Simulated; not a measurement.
# CuO (Tenorite) under changes of volume

One of the cells (10.135 Å³/atom); the others are scaled copies at fixed shape and fractional positions:

```
Cu O
1.0
     2.34185   -1.71130    0.00000
     2.34185    1.71130    0.00000
    -0.85003    0.00000    5.05787
Cu O
2 2
Direct
  0.50000 0.00000 0.50000
  0.00000 0.50000 0.00000
  0.41840 0.58160 0.75000
  0.58160 0.41840 0.25000
```

* Program: an electronic-structure code
* Functional: PBE
* Potentials or basis: SSSP precision PAW
* Cutoff: 1225 eV
* Density cutoff: 12245 eV
* k mesh: 10 × 10 × 5
* Occupations: fermi-dirac, width 0.05 eV
* Spin: no spin polarisation

```tsv
volume (Å³/atom)	energy over the lowest point (meV/atom)	pressure (GPa)	largest force (eV/Å)
9.527	?	?	?
9.730	31.09	14.4	0.113
9.932	15.82	9.9	0.186
10.135	5.92	5.9	0.252
10.338	0.81	2.3	0.312
10.540	0.00	-0.9	0.368
10.743	3.03	-3.8	0.419
```

Task: What does the run at 9.527 Å³/atom give?

Result: Energy over the lowest point 52.34 meV/atom; pressure 19.4 GPa; largest force 0.035 eV/Å.

Worked out: A Birch-Murnaghan fit of order 3 (a polynomial in V^(-2/3)) to the other rows has its minimum at 10.48 Å³/atom with B0 = V·E''(V) = 162 GPa and B' = 4.9 at fixed shape and positions, which overstates the stiffness. It gives 52.49 meV/atom at 9.527 Å³/atom, against the run's 52.34, and -dE/dV = 19.5 GPa, against 19.4.

Energies are extrapolated to zero smearing.

Caveats: the run has no spin polarisation.

Timing: 7 timed runs behind this (PBE single point; inputs of 4 atoms) needed 13 to 18 s of wall time each (median 17 s), on 2 threads of Arm Neoverse V1. Launch command: `dft run input.yaml --threads 2 --pin off --max-ram 5120MiB --backend cpu --events-out ev --progress --plain --runs-dir out`. The hosts were shared with other jobs. The program was a development build.
